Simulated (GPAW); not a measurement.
# NiHg (P4/mmm) in GPAW: reference runs

Reference runs on NiHg: the cell as given.

Everything below comes from runs of GPAW 26.7.0. Logs are shortened: lines on timing, memory, paths and dates and some standing lists are left out, and cuts for length are marked. The log counts tension as positive stress, the text compression.

### 1 The structure

It takes space group P4/mmm (No. 123, tetragonal). Conventional cell: a = 2.984 Å, b = 2.984 Å, c = 3.140 Å, α = 90.00°, β = 90.00°, γ = 90.00°. Around Hg (site symmetry 4/mmm) lie 8 Ni at 2.63 Å and 4 Hg at 2.98 Å. Around Ni (site symmetry 4/mmm) lie 8 Hg at 2.63 Å and 4 Ni at 2.98 Å.

### 2 Single point, PBE, collinear spin, ferromagnetic start

run.py

```python
from ase import Atoms
from ase.dft.bandgap import bandgap
from ase.io import write
from ase.units import GPa
from gpaw import GPAW, PW

atoms = Atoms(['Hg', 'Ni'],
              cell=[[2.9839906166, 0.0, 0.0],
                    [0.0, 2.9839906166, 0.0],
                    [0.0, 0.0, 3.14]],
              scaled_positions=[[0.0, 0.0, 0.0],
                                [0.5, 0.5, 0.5]],
              pbc=True)
atoms.set_initial_magnetic_moments([0.0, 1.0])

calc = GPAW(mode=PW(600),
            xc='PBE',
            kpts={'size': (9, 9, 9), 'gamma': True},
            occupations={'name': 'fermi-dirac', 'width': 0.05},
            nbands=25,
            convergence={'density': 1e-05, 'energy': 1e-05},
            maxiter=150,
            txt='gpaw.txt')
atoms.calc = calc
energy = atoms.get_potential_energy()
forces = atoms.get_forces()
stress = atoms.get_stress()
calc.write('gs.gpw')
write('result.traj', atoms)
print(f'Energy: {energy:.6f} eV')
print('Forces (eV/A):')
print(forces.round(4))
print('Stress (GPa):', (stress / GPa).round(3))
print('Moments:', calc.get_magnetic_moments().round(3))
print('Fermi level:', round(calc.get_fermi_level(), 4), 'eV')
print(f'Gap: {bandgap(calc)[0]:.4f} eV, direct: {bandgap(calc, direct=True)[0]:.4f} eV')
```

Potentials or basis: GPAW PAW data sets (gpaw-data 1.2.1), pw.

Command:

```console
$ OMP_NUM_THREADS=1 python run.py
```

gpaw.txt:

```text
__  _  _
 | _ |_)|_||  |
 |__||  | ||/\| - 26.7.0

Input parameters:
  mode=PW(ecut=600.0),
  convergence={'density': 1e-05, 'energy': 1e-05},
  kpts=MonkhorstPack(size=(9, 9, 9), gamma=True),
  maxiter=150,
  nbands=25,
  occupations=Occupations(name='fermi-dirac', width=0.05),
  xc=XC(name='PBE')

Diagonalizing LCAO Hamiltonian
Converting LCAO to pw mode
   .------.
  /|      |
 * |      |
 | |  Ni  |
 | .------.
 |/      /
 Hg-----*

Atoms  # Å, Bohr magnetons
|   | symbol |        x |        y |        z |    initial magnetic moments |
|---|--------|----------|----------|----------|-----------------------------|
| 0 |     Hg | 0.000000 | 0.000000 | 0.000000 | ( 0.0000,  0.0000,  0.0000) |
| 1 |     Ni | 1.491995 | 1.491995 | 1.570000 | ( 0.0000,  0.0000,  1.0000) |

Unit cell  # Å
| periodic |        x |        y |        z |  lengths |    angles |
|----------|----------|----------|----------|----------|-----------|
|      yes | 2.983991 | 0.000000 | 0.000000 | 2.983991 | 90.000000 |
|      yes | 0.000000 | 2.983991 | 0.000000 | 2.983991 | 90.000000 |
|      yes | 0.000000 | 0.000000 | 3.140000 | 3.140000 | 90.000000 |

Number of symmetries: 16
Symmetry operations  # r_c * U_cc + t_c -> r_c
|    | kind |            matrix            |
|----|------|------------------------------|
|  0 |  E   |  1, 0, 0,  0, 1, 0,  0, 0, 1 |
|  1 |  σ   |  1, 0, 0,  0, 1, 0,  0, 0,-1 |
|  2 |  σ   |  1, 0, 0,  0,-1, 0,  0, 0, 1 |
|  3 |  C2  |  1, 0, 0,  0,-1, 0,  0, 0,-1 |
|  4 |  σ   |  0, 1, 0,  1, 0, 0,  0, 0, 1 |
|  5 |  C2  |  0, 1, 0,  1, 0, 0,  0, 0,-1 |
|  6 |  C4  |  0, 1, 0, -1, 0, 0,  0, 0, 1 |
|  7 |  S4  |  0, 1, 0, -1, 0, 0,  0, 0,-1 |
|  8 |  C4  |  0,-1, 0,  1, 0, 0,  0, 0, 1 |
|  9 |  S4  |  0,-1, 0,  1, 0, 0,  0, 0,-1 |
| 10 |  σ   |  0,-1, 0, -1, 0, 0,  0, 0, 1 |
| 11 |  C2  |  0,-1, 0, -1, 0, 0,  0, 0,-1 |
| 12 |  σ   | -1, 0, 0,  0, 1, 0,  0, 0, 1 |
| 13 |  C2  | -1, 0, 0,  0, 1, 0,  0, 0,-1 |
| 14 |  C2  | -1, 0, 0,  0,-1, 0,  0, 0, 1 |
| 15 |  i   | -1, 0, 0,  0,-1, 0,  0, 0,-1 |

BZ-sampling:
  Number of BZ points: 729
  Number of IBZ points: 75

  Monkhorst-Pack size: [9, 9, 9]
  Monkhorst-Pack shift: [0, 0, 0]

K-points  # in reciprocal-cell coordinates
|     |                                coordinates |     weight |
|-----|--------------------------------------------|------------|
|   0 | (  0.00000000,   0.00000000,   0.00000000) | 0.00137174 |
|   1 | (  0.00000000,   0.00000000,   0.11111111) | 0.00274348 |
|   2 | (  0.00000000,   0.00000000,   0.22222222) | 0.00274348 |
|   3 | (  0.00000000,   0.00000000,   0.33333333) | 0.00274348 |
|   4 | (  0.00000000,   0.00000000,   0.44444444) | 0.00274348 |
|   5 | (  0.11111111,   0.00000000,   0.00000000) | 0.00548697 |
|   6 | (  0.11111111,   0.00000000,   0.11111111) | 0.01097394 |
|   7 | (  0.11111111,   0.00000000,   0.22222222) | 0.01097394 |
|   8 | (  0.11111111,   0.00000000,   0.33333333) | 0.01097394 |
|   9 | (  0.11111111,   0.00000000,   0.44444444) | 0.01097394 |
| ... |                                            |            |
|  74 | (  0.44444444,   0.44444444,   0.44444444) | 0.01097394 |

Plane wave coefficients: 954
Cutoff: 600.0 eV

Spin-components: 2 (collinear spins)
Bands:           25
Projectors:      12
Spin-degeneracy: 1
Datatype:        complex128

Density:
  Valence electrons: 34.0
  Components: 2
  Grid points: [18 18 18]
  Charge: 0.0  # |e|

Potential:
  Grid points: [18 18 18]

species:
  Hg:
    name:    Mercury
    Z:       80.0
    valence: 18
    core:    62
    charge:  0.0  # [|e|]
    compensation charges:
      type: gauss
      rc: 0.41  # [Å]
      lmax: 2
    cutoffs:
      filter: 2.17  # [Å]
      core: 2.06  # [Å]
    projectors
    | kind |    occ | energy [eV] | rcut [Å] |
    |------|--------|-------------|----------|
    |   6s |  2.000 |      -6.783 |    1.307 |
    |   5p |  6.000 |     -66.572 |    1.291 |
    |   6p |  0.000 |      -1.056 |    1.291 |
    |   5d | 10.000 |      -9.891 |    1.302 |
    |    s |        |      20.429 |    1.307 |
    |    d |        |      17.320 |    1.302 |

    Using partial waves for Hg as LCAO basis

  Ni:
    name:    Nickel
    Z:       28.0
    valence: 16
    core:    12
    charge:  0.0  # [|e|]
    compensation charges:
      type: gauss
      rc: 0.36  # [Å]
      lmax: 2
    cutoffs:
      filter: 2.14  # [Å]
      core: 1.98  # [Å]
    projectors
    | kind |    occ | energy [eV] | rcut [Å] |
    |------|--------|-------------|----------|
    |   4s |  2.000 |      -5.642 |    1.164 |
    |   3p |  6.000 |     -71.394 |    1.207 |
    |   4p |  0.000 |      -1.226 |    1.207 |
    |   3d |  8.000 |      -8.875 |    1.138 |
    |    s |        |      21.570 |    1.164 |
    |    d |        |      18.337 |    1.138 |

    Using partial waves for Ni as LCAO basis

Reference energy: -574523.777175  # eV

eigensolver:
  PPCG
  Converge bands: occupied
  niter=2

density mixing:
  MSR1-Mixer
  Pratt-step length: 0.05
  Maximum mixing coefficient: 0.75
  Old densities: 10
  SVD Regularization: 0.005
  Good broyden scale: 1.0
  Trust region scale: 1.0
  Backstep threshold: 4.0
  History deletion threshold: 6.0
  Fourier metric: weight=20.0, sigma=0.015

occupation numbers:
  Fermi-Dirac:
    width: 0.0500  # eV

poisson solver:
  ecut: 4800.0  # eV

xc functional:
  name: PBE with 2 nearest neighbor stencil

convergence criteria:
- Maximum integral of absolute [dens]ity change: 1e-05 electrons / valence electron
- Maximum [total energy] change in last 3 cyles: 1e-05 eV / valence electron
- Maximum integral of absolute [eigenst]ate change: 4e-08 eV^2 / valence electron
maximum number of iterations: 150

SCF iterations
|iter     | |      energy | eigst |  dens |  magmom |
|---------|-|-------------|-------|-------|---------|
|iter:   1| |  -10.124123 | +0.21 |       |  +1.0005|
|iter:   2| |   -8.710197 | -2.03 | -1.03 |  +0.9568|
|iter:   3| |   -7.536328 | -1.65 | -1.15 |  +0.7427|
|iter:   4| |   -7.523198 | -2.56 | -1.53 |  +0.6334|
|iter:   5| |   -7.547811 | -2.72 | -1.65 |  +0.4281|
|iter:   6| |   -7.578538 | -2.64 | -1.95 |  +0.1703|
|iter:   7| |   -7.582957 | -3.76 | -2.34 |  +0.0712|
|iter:   8| |   -7.583295 | -4.07 | -2.42 |  -0.0135|
|iter:   9| |   -7.583682 | -4.62 | -3.08 |  +0.0066|
|iter:  10| |   -7.583705 | -5.55 | -3.45 |  +0.0030|
|iter:  11| |   -7.583706c| -6.71 | -3.91 |  +0.0012|
|iter:  12| |   -7.583703c| -6.97 | -4.22 |  +0.0003|
|iter:  13| |   -7.583703c| -7.90c| -5.05c|  +0.0001|

Converged in 13 steps
Energy contributions relative to reference atoms: (reference = -574523.777175)

Energy contributions:
  Kinetic:          38.875597
  Coulomb:         -28.541597
  Zero:             -2.025742
  External:          0.000000
  Xc:              -15.887281
  Entropy:          -0.009362
  Spinorbit:         0.000000
  ----------------------------
  Free energy:      -7.588384
  Extrapolated:     -7.583703

dipole moment: (-10.419476, -10.419476, -10.964228)  # |e|*Ang

Total magnetic moment: (0.000000, 0.000000, 0.000075)

Local magnetic moments
|        x |        y |         z |
|----------|----------|-----------|
| 0.000000 | 0.000000 | -0.000004 |  # Hg   0
| 0.000000 | 0.000000 |  0.000061 |  # Ni   1

Fermi level: 10.541
Eigenvalues  # (at kpt = [0.000, 0.000, 0.000])
| band index |      eig [eV] | occ [0-1] |      eig [eV] | occ [0-1] |
|------------|---------------|-----------|---------------|-----------|
|          0 |       -53.612 |     1.000 |       -53.612 |     1.000 |
|        ... |               |           |               |           |
|          9 |         3.326 |     1.000 |         3.326 |     1.000 |
|         10 |         3.326 |     1.000 |         3.326 |     1.000 |
|         11 |         3.493 |     1.000 |         3.493 |     1.000 |
|         12 |         8.784 |     1.000 |         8.784 |     1.000 |
|         13 |         8.943 |     1.000 |         8.943 |     1.000 |
|         14 |         9.765 |     1.000 |         9.765 |     1.000 |
|         15 |         9.765 |     1.000 |         9.765 |     1.000 |
|         16 |         9.771 |     1.000 |         9.771 |     1.000 |
|         17 |        15.677 |     0.000 |        15.677 |     0.000 |
|         18 |        17.353 |     0.000 |        17.353 |     0.000 |
|         19 |        17.353 |     0.000 |        17.353 |     0.000 |
|         20 |        22.347 |     0.000 |        22.347 |     0.000 |
|         21 |        24.517 |     0.000 |        24.517 |     0.000 |
|         22 |        25.037 |     0.000 |        25.037 |     0.000 |
|         23 |        29.079 |     0.000 |        29.078 |     0.000 |
|         24 |        30.035 |     0.000 |        30.035 |     0.000 |

No gap
No difference between direct/indirect transitions

Forces  # eV/Ang
|        x |       y |       z |
|----------|---------|---------|
|  0.00000 | 0.00000 | 0.00000 |  # Hg   0
| -0.00000 | 0.00000 | 0.00000 |  # Ni   1

Stress tensor  # eV/Ang^3
|         x |         y |         z |
|-----------|-----------|-----------|
| -0.128073 |  0.000000 |  0.000000 |
|  0.000000 | -0.128073 |  0.000000 |
|  0.000000 |  0.000000 | -0.119760 |

# Writing to gs.gpw (mode='')
```

Run time: 1.7 min. Hardware: 1 thread of Intel Xeon Platinum 8259CL at 2.50GHz (Skylake/Cascade Lake), shared host; peak memory 0.21 GiB.

Results:

```
Free energy            : -7.5884 eV
Pressure               : 20.1 GPa
Band gap on the k mesh : none (metal or under the smearing width)
Net moment             : 0.00 μB per cell
```

Caveat: the stock nickel data set gives pressures a few GPa off other programs; so large a pressure means that the cell lies far from this level's equilibrium, or that cutoff or potentials fall short. Spin-orbit coupling is left out, which matters for the levels of Hg.
